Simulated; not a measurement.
## Does Cs2HgO2 in I4/mmm form from Cs2O and HgO?

Plane-wave DFT with scalar-relativistic PAW potentials, cutoff 420 eV, Γ-centred meshes chosen by cell and gap, Gaussian smearing with energies taken to zero width. Every cell was relaxed (cell and atoms) in a run of its own, within the symmetry of its start. Functional: PBEsol.

The ternary relaxed to I4/mmm, 5 atoms in the computed cell, a = 4.385 Å, c = 14.347 Å; sites (symmetry × multiplicity) Cs 4mm × 4, Hg 4/mmm × 2, O 4mm × 4.

Total energies hold large constants for each element; a whole number of eV per atom of each element is taken off below, which cancels in a balanced reaction.

| compound | lowest structure computed | structures tried | V (Å³/atom) | gap on mesh (eV) | E (eV per formula unit, common shift removed) |
| --- | --- | --- | --- | --- | --- |
| Cs2HgO2 | I4/mmm | 1 | 27.58 | 2.23 | -5.5992 |
| Cs2O | R-3m | 1 | 33.71 | 0.96 | -3.0788 |
| HgO | P3_121 | 3 | 16.49 | 1.43 | -1.0168 |

Question: Balance the reaction and work out its energy at 0 K.

Answer: The balance is Cs2O + HgO → Cs2HgO2. ΔE = -1.504 eV per formula unit, -301 meV/atom, and the volume changes by 2.8 %. The ternary lies below these binaries, so it can form from them; whether it is stable also hangs on other ternaries and on other oxidation states, which this balance leaves out. Against the elements it is bound by 1.09 eV/atom, 4 times the size of this reaction energy: most of the binding is already in the binaries, and stability is decided by the small rest. A lower form of a binary that wasn't tried would raise the value, and a lower form of the ternary would lower it. This functional puts HgO lowest in P3_121, which isn't its usual phase at room temperature.

Spin-orbit coupling is left out, which matters for the bands of heavy elements. An odd mesh misses points on the zone edge, so a gap read on it can be too wide.

Time and hardware: 6 timed runs behind this needed 1.7 to 52 s of wall time each (median 14 s), on 1 to 4 threads of AMD EPYC 9R45 (Zen 5) or Intel Xeon 6975P-C (Granite Rapids), where recorded. Launch command of the longest: `dft run input.yaml --threads 2 --pin off --max-ram 5120MiB --backend cpu --events-out ev --progress --plain --runs-dir out`. Some hosts were shared, so the times are rough. The program was a development build.
